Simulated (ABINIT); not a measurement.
A run of ABINIT 10.8.3 (patched build) is set up as follows.

run.abi

```
# Pseudopotentials
pp_dirpath "./"
pseudos "Au.GGA_PBE-JTH.xml, Mn.GGA_PBE-JTH.xml"

# Structure
acell 9.2790172042 9.2790172042 9.2790172042
rprim
    -0.3424473097     0.3424473097     0.8749055264
     0.3424473097    -0.3424473097     0.8749055264
     0.3424473097     0.3424473097    -0.8749055264
ntypat 2
znucl 79 25
natom 3
typat 1 1 2
xred
     0.6500000000     0.6500000000     0.0000000000
     0.3500000000     0.3500000000     0.0000000000
     0.0000000000     0.0000000000     0.0000000000

# Plane-wave basis
ecut 26.0
pawecutdg 48.0
pawxcdev 0

# k points
kptopt 1
ngkpt 11 11 11
nshiftk 1
shiftk 0.0 0.0 0.0

# Exchange and correlation
ixc -116133

# Bands and occupations
nband 24
occopt 3
tsmear 0.05 eV

# Spin
nsppol 2
spinat
     0.0000000000     0.0000000000     0.0000000000
     0.0000000000     0.0000000000     0.0000000000
     0.0000000000     0.0000000000     4.0000000000

# SCF cycle
nstep 100
tolvrs 1.0e-9

# Output
iomode 3
prtwf 0
prtden 0
prteig 0
prtebands 0
enunit 1
```

Potentials or basis: JTH PAW PBE v2.0.

The run is started by

```bash
$ abinit run.abi > log 2>&1
```

Estimate the band gap on the k mesh.

none (metal or under the smearing width).

What does it give for the largest force?

2.071 eV/Å.

Predict the pressure.

1.9 GPa.

Stress tensor (GPa, compression positive):
```
-1.33  0.00  0.00
 0.00 -1.33  0.00
 0.00  0.00  8.48
```

Caveat: the PAW data sets were made with another functional, which shifts forces and pressure a little; the atomic spheres overlap. The run has no spin-orbit coupling, so splittings on Au are missing.

Run time: the PBEsol single point behind this (3 atoms in its input) took 26 min (wall time) on one thread of Arm Neoverse V2. The host was shared with other jobs, which can slow a run.
